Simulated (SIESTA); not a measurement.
TaRu under changes of volume

One of the cells (16.110 Å³/atom); the others are scaled copies at fixed shape and fractional positions:

```xyz
2
Lattice="3.0732 0.0000 0.0000 0.0000 3.0732 0.0000 0.0000 0.0000 3.4114" Properties=species:S:1:pos:R:3 pbc="T T T"
Ta    1.5366    1.5366    1.7057
Ru    0.0000    0.0000    0.0000
```

- Program: SIESTA 5.4.2
- Functional: PBEsol
- Potentials or basis: PseudoDojo 0.4 standard (PBEsol files)
- Basis: DZP (energy shift 0.003 Ry; two zetas on semicore shells)
- Grid cutoff: 800 Ry
- Energy shift: 0.003 Ry
- k mesh: 9 × 9 × 8
- Occupations: fermi-dirac, width 0.05 eV
- Spin: no spin polarisation

```csv
volume (Å³/atom),energy over the lowest point (meV/atom),pressure (GPa)
14.846,34.38,15.5
15.162,10.72,8.6
15.478,0.00,2.4
16.110,12.30,-8.3
16.426,33.25,-12.7
16.742,?,?
```

Q: What does the run at 16.742 Å³/atom give?

A: Energy over the lowest point 62.51 meV/atom; pressure -16.8 GPa.

Worked out: A Birch-Murnaghan fit of order 3 (a polynomial in V^(-2/3)) to the other rows has its minimum at 15.61 Å³/atom with B0 = V·E''(V) = 279 GPa and B' = 4.0 at fixed shape and positions, which overstates the stiffness. It gives 62.79 meV/atom at 16.742 Å³/atom, against the run's 62.51, and -dE/dV = -17.0 GPa, against -16.8.

Energies are extrapolated to zero smearing.

Caveats: short orbitals over semicore shells can move pressures by several GPa; the basis of atomic orbitals isn't converged, which shifts pressures, moduli and gaps.

Run times: 6 timed runs behind this (PBEsol single point; inputs of 2 atoms) took 2 to 2.5 min of wall time each (median 2.3 min), on one thread of Intel Xeon Platinum 8259CL (Skylake/Cascade Lake). Launch command of the longest: `siesta < TaRu.fdf > TaRu.out 2>&1`. The hosts were shared, so the times are rough.
